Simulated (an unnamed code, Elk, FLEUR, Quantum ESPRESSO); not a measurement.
# Fitting the LDA energy curve of MgS

```
S Mg
1.0
     0.00000    2.60165    2.60165
     2.60165    0.00000    2.60165
     2.60165    2.60165    0.00000
S Mg
1 1
Cartesian
  2.6016 2.6016 2.6016
  0.0000 0.0000 0.0000
```

The cell was scaled at fixed shape and fractions and run with Elk, all-electron APW+lo, large basis; LDA, k mesh 9 × 9 × 9 on the cell of 2 atoms, fermi-dirac occupations of 0.05 eV, no spin polarisation, no spin-orbit coupling. Energies are those that the program minimises, any entropy of the smearing included.

```csv
V (Å³/atom),energy over the lowest row (meV/atom)
16.5529,1.63
16.9051,0.00
17.2573,2.16
17.6095,7.72
17.9617,?
18.3139,27.72
18.6661,41.57
```

Q: Fit the third-order Birch-Murnaghan form, give V0, B0 and B′, and predict the energy left open.

A: With y = (V0/V)^(2/3), E = E0 + (9 V0 B0/16) [(y - 1)³ B′ + (y - 1)² (6 - 4y)]. Least squares through the rows shown give V0 = 16.8744 Å³/atom, E0 = -0.01 meV, B0 = 83.24 GPa (1 eV/Å³ = 160.218 GPa) and B′ = 4.12, with a largest miss of 0.01 meV. At V = 17.9617 the form with these constants gives 16.35 meV; the run gave 16.34 meV an atom. Other set-ups at this level, from all their volumes (Å³/atom, GPa): FLEUR, all-electron, FLAPW: V0 16.863, B0 83.35; the unnamed code, all-electron LAPW, scalar-relativistic: V0 16.873, B0 83.19; Quantum ESPRESSO, PseudoDojo 0.4.1 SR LDA standard: V0 16.894, B0 83.02.

Wall time of the runs with 2 atoms in the input: LDA equation of state in the unnamed code, 9 s on one thread of AMD EPYC 9B45 (Zen 5). The hosts were shared, and the unnamed code was a development build. Quantum ESPRESSO was version 7.5.
